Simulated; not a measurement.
ZnCo3C: the effect of fixed moment

Crystal: ZnCo3C.

```xyz
5
Lattice="3.7270 0.0000 0.0000 0.0000 3.7270 0.0000 0.0000 0.0000 3.7270" Properties=species:S:1:pos:R:3 pbc="T T T"
Zn    0.0000    0.0000    0.0000
Co    1.8635    0.0000    1.8635
Co    1.8635    1.8635    0.0000
Co    0.0000    1.8635    1.8635
C     1.8635    1.8635    1.8635
```

The cell comes from a database or a generator and needn't be the stable form of this composition.

Alike in all runs:

* Program: an electronic-structure code
* Task: single point
* Functional: PBE
* Potentials or basis: built-in PAW
* Cutoff: 420 eV (not typed: the program's choice for these potentials)
* k mesh: 6 × 6 × 6
* Occupations: fermi-dirac, width 0.05 eV

```csv
fixed moment,spin,starting moments,energy over the lowest run (meV/atom),pressure (GPa)
0,"collinear spin, program default start",-,0.5,0.3
1.5,"collinear spin, ferromagnetic start","[0.0, 0.5, 0.5, 0.5, 0.0] μB",0.0,1.6
3,"collinear spin, ferromagnetic start","[0.0, 1.0, 1.0, 1.0, 0.0] μB",38.4,5.4
4.5,"collinear spin, ferromagnetic start","[0.0, 1.5, 1.5, 1.5, 0.0] μB",?,?
6,"collinear spin, ferromagnetic start","[0.0, 2.0, 2.0, 2.0, 0.0] μB",335.3,19.7
7.5,"collinear spin, ferromagnetic start","[0.0, 2.5, 2.5, 2.5, 0.0] μB",785.1,31.1
9,"collinear spin, ferromagnetic start","[0.0, 3.0, 3.0, 3.0, 0.0] μB",1413.9,44.3
12,"collinear spin, ferromagnetic start","[0.0, 4.0, 4.0, 4.0, 0.0] μB",3100.7,70.4
```

Task: What does the run with fixed moment 4.5 give?

Result: Energy over the lowest run 122.7 meV/atom; pressure 10.8 GPa.

Worked out: A parabola through the other rows of the energy over the lowest run, of slope 149 meV/atom per unit of fixed moment there, gives 86.0 meV/atom, against the run's 122.7. A parabola through the other rows of the pressure, of slope 4.77 GPa per unit of fixed moment there, gives 12.6 GPa, against the run's 10.8.

Caveats: the total moment is fixed, so each spin has its own Fermi level; the thresholds are loose for stress; the pressure on the cell as given is tens of GPa (some runs).

Time and hardware: 8 timed runs behind this (PBE single point; inputs of 5 atoms) took 2.3 to 4.8 s of wall time each (median 3.7 s), on 2 threads of Intel Xeon Platinum 8259CL (Skylake/Cascade Lake). Launch command: `dft run input.yaml --threads 2 --pin off --max-ram 5632MiB --backend cpu --events-out ev --progress --plain --runs-dir out`. The hosts were shared, and the program was a development build.
